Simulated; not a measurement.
ZrB: the effect of functional

The system is ZrB.

```
CELL_PARAMETERS angstrom
0.00000 2.30940 2.30940
2.30940 0.00000 2.30940
2.30940 2.30940 0.00000
ATOMIC_POSITIONS crystal
Zr 0.00000 0.00000 0.00000
B 0.50000 0.50000 0.50000
```

The cell isn't the ideal one: volume scaled by 0.98.

Alike in all runs:

- Program: an electronic-structure code
- Task: single point
- Potentials or basis: all-electron LAPW, scalar-relativistic
- Basis error allowed: 0.001 eV/atom
- k mesh: 10 × 10 × 10
- Occupations: fermi-dirac, width 0.05 eV
- Spin: no spin polarisation

Q: One run gave: pressure 34.9 GPa. Which functional did it use?
A. LDA
B. PBEsol
C. r2SCAN

A: B.

| functional | cutoff | pressure (GPa) |
| --- | --- | --- |
| LDA | 249 eV (chosen from the basis error) | 30.7 |
| PBEsol | 248 eV (chosen from the basis error) | 34.9 |
| r2SCAN | 249 eV (chosen from the basis error) | 42.6 |

Runs at the PBE level aren't shown here.

Wall times with 2 atoms in the input: PBEsol single point, 4.4 s; LDA single point, 4.8 s; r2SCAN single point, 5.8 s. They ran on one thread of Intel Xeon Platinum 8488C (Sapphire Rapids). This isn't a like-for-like benchmark. The hosts were shared, and the program was a development build.
